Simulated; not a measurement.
Crystal: AsP.

```
As P
1.0
     1.84263    1.06384    3.32627
    -1.84263    1.06384    3.32627
     0.00000   -2.12769    3.32627
As P
1 1
Direct
  0.77252 0.77252 0.77252
  0.22748 0.22748 0.22748
```

The cell comes from a database or a generator and needn't be the stable form of this composition.

Base run:

| Item | Value |
| --- | --- |
| Program | unnamed code |
| Functional | HSE06 form with a typed share of exact exchange |
| Potentials or basis | built-in PAW |
| Cutoff | 420 eV |
| Density cutoff | 1680 eV |
| k mesh | 5 × 5 × 5 |
| Occupations | fermi-dirac, width 0.05 eV |
| Spin | no spin polarisation |

Its results: band gap on the k mesh 0.40 eV, indirect (least direct gap 0.93 eV); largest force 0.481 eV/Å.

Question: The run is repeated on the same cell with these changes: screening (1/å) from 0.3 to 0.1. What comes out?

Answer: Band gap on the k mesh 0.60 eV, indirect (least direct gap 1.13 eV); largest force 0.543 eV/Å.

Caveats: odd divisions of the mesh miss points on the zone boundary, where band edges often lie, so the gap on the mesh can be too wide; the PAW data sets come from PBE, with cores solved anew for the run's functional, which leaves a small shift of forces and pressure.

A k mesh can miss the band edges.

Not every run made on this cell is shown here.

Time and hardware: of two timed runs behind this (inputs of 2 atoms), the shorter took 9.2 s of wall time and the longer 10 s, on 2 threads of Intel Xeon 6975P-C (Granite Rapids). Launch command: `dft run input.yaml --threads 2 --pin off --max-ram 5632MiB --backend cpu --events-out ev --progress --plain --runs-dir out`. The hosts were shared, and the program was a development build.
